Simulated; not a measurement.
Runs of the program on PtS. Symmetry: P4_2/mmc, No. 131, tetragonal system. The conventional cell has a = 3.494 Å, b = 3.494 Å, c = 6.116 Å, α = 90.00°, β = 90.00°, γ = 90.00°. Pt (site symmetry mmm) is surrounded by 4 S at 2.32 Å. S (site symmetry -4m2) is surrounded by 4 Pt at 2.32 Å. The cell comes from a database or a generator and needn't be the stable form of this composition.

```tsv
level	cutoff (eV)	gap on the mesh (eV)	pressure (GPa)
r2SCAN0	500	2.75	-2.0
PBE0	420	2.51	-0.5
HF	420	(c)	(a)
B3LYP	420	2.08	6.7
r2SCANh	500	1.54	(b)
```

Alike in all rows: task band structure; potentials or basis built-in PAW; no spin polarisation; cell as given; k mesh 4 × 4 × 3; smearing fermi-dirac 0.05 eV; the mesh is coarse, so values aren't converged.

Q: Fill in the values left out.

A: (a) 11.2; (b) -0.7; (c) 8.33.

Caveats: all runs use coarse meshes; spin-orbit coupling is left out, which moves the levels of the heavy elements; the PAW data sets come from PBE, with cores solved anew for the run's functional, which leaves a small shift of forces and pressure; the thresholds are loose for stress; the k mesh misses the band edges, so the gap on the mesh is wider than the one along the path (some runs).

A k mesh can miss the band edges, and the runs leave out spin-orbit coupling on Pt.

Wall times with 4 atoms in the input: B3LYP band structure, 32 s; r2SCAN0 band structure, 36 s; r2SCANh band structure, 38 s; HF band structure, 52 s; PBE0 band structure, 68 s. They ran on one NVIDIA H100 GPU, with 2 threads of AMD EPYC 7R13 (Zen 3). The times give a sense of scale, and aren't a controlled comparison. The hosts were shared with other jobs. The program was a development build.
